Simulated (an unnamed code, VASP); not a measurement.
## One calculation of AlN, two programs

```
Al N
1.0
     4.40317    0.00000    0.00000
     0.00000   -4.40317    0.00000
     0.00000    0.00000   -4.40317
Al N
4 4
Direct
  0.50000 0.50000 0.00000
  0.00000 0.00000 0.00000
  0.00000 0.50000 0.50000
  0.50000 0.00000 0.50000
  0.75000 0.75000 0.75000
  0.25000 0.25000 0.75000
  0.25000 0.75000 0.25000
  0.75000 0.25000 0.25000
```

Alike in both runs: task relaxation of cell and atoms; functional PBE; k mesh 6 × 6 × 6; occupations gaussian, width 0.02 eV; no spin polarisation.

|  | VASP | unnamed code |
| --- | --- | --- |
| version | VASP 6.6.1 | unnamed code |
| potentials or method | VASP PAW PBE potentials, release 64 (Al, N) | scalar-relativistic, plane waves, PAW |
| plane-wave cutoff (eV) | 600 | 420 |
| valence electrons in the cell | 32 | 32 |

VASP gave:

| Item | Value |
| --- | --- |
| gap on the k mesh at the Fermi level, each at its own relaxed structure (eV) | 3.31 |
| relaxed volume (Å³/atom) | 10.65 |
| relaxed cell length with the largest relative difference (Å) | 4.400 |

Problem. Estimate the unnamed code's values.

Solution. gap on the k mesh at the Fermi level, each at its own relaxed structure (eV): 3.31; relaxed volume (Å³/atom): 10.67; relaxed cell length with the largest relative difference (Å): 4.403.

A k mesh can miss the band edges.

Cost of the runs:

- unnamed code: 14 s of wall time on 1 thread of an AMD EPYC 7R43 (Zen 3), started by `dft run input.yaml --threads 1 --pin off --max-ram 2560MiB --backend cpu --events-out ev --progress --plain --runs-dir out`.

Each run was timed once on a shared host, so it is rough. The unnamed code's time covers its whole relaxation, of 2 steps. The unnamed code was a development build.
